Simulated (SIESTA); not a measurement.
Runs of SIESTA 5.4.2 on TaIn2S2. The cell holds a slab with vacuum, 5 atoms: a = 3.316 Å, b = 3.316 Å, c = 23.830 Å, α = 90.00°, β = 90.00°, γ = 120.00°. 

```tsv
task	level	potentials or basis	spin	density-matrix tolerance	hamiltonian tolerance	other keys	gap on the mesh (eV)	largest force (eV/Å)	work function (eV)
band structure	PBE	PseudoDojo 0.4 standard (PBE files, fully relativistic), DZP (energy shift 0.003 Ry; two zetas on semicore shells)	non-collinear, zero start, SOC	-	-	-	none	0.47	-
single point	PBE	PseudoDojo 0.4 standard (PBE files), DZP (energy shift 0.003 Ry; two zetas on semicore shells)	off	-	-	-	none	0.60	3.46
band structure	PW91	SG15 1.2 (PBE files) or PseudoDojo by element, DZP (energy shift 0.003 Ry; two zetas on semicore shells)	off	1e-06	0.1 eV	dm_tol = 1e-06; h_tol = 0.1	none	0.27	(a)
band structure	PBE	PseudoDojo 0.4 standard (PBE files), DZP (energy shift 0.003 Ry; two zetas on semicore shells)	off	-	-	-	none	0.60	-
```

Alike in all rows: cell as given; k mesh 9 × 9 × 1; smearing fermi-dirac 0.05 eV; grid cutoff 800 Ry; energy shift 0.003 Ry.

Problem. Fill in the values left out.

Solution. (a) 3.47.

Caveats: the basis of atomic orbitals isn't converged, which shifts pressures, moduli and gaps; spin-orbit coupling is left out, which moves the levels of the heavy elements (some runs); the potentials were made for another functional, which shifts forces and pressure (some runs).

A k mesh can miss the band edges, and rows without SOC leave out spin-orbit coupling on In, Ta.

A gap of «none» marks a metal or a gap under the smearing width.

The runs don't all hold the same shells in valence.

Wall-clock times with 5 atoms in the input: PBE band structure, 2.7 min; PBE single point, 2.9 min; PW91 band structure, 3.6 min; PBE band structure with spin-orbit coupling, 8.6 min. They ran on one thread of Arm Neoverse V1. This isn't a like-for-like benchmark. The hosts were shared with other jobs.
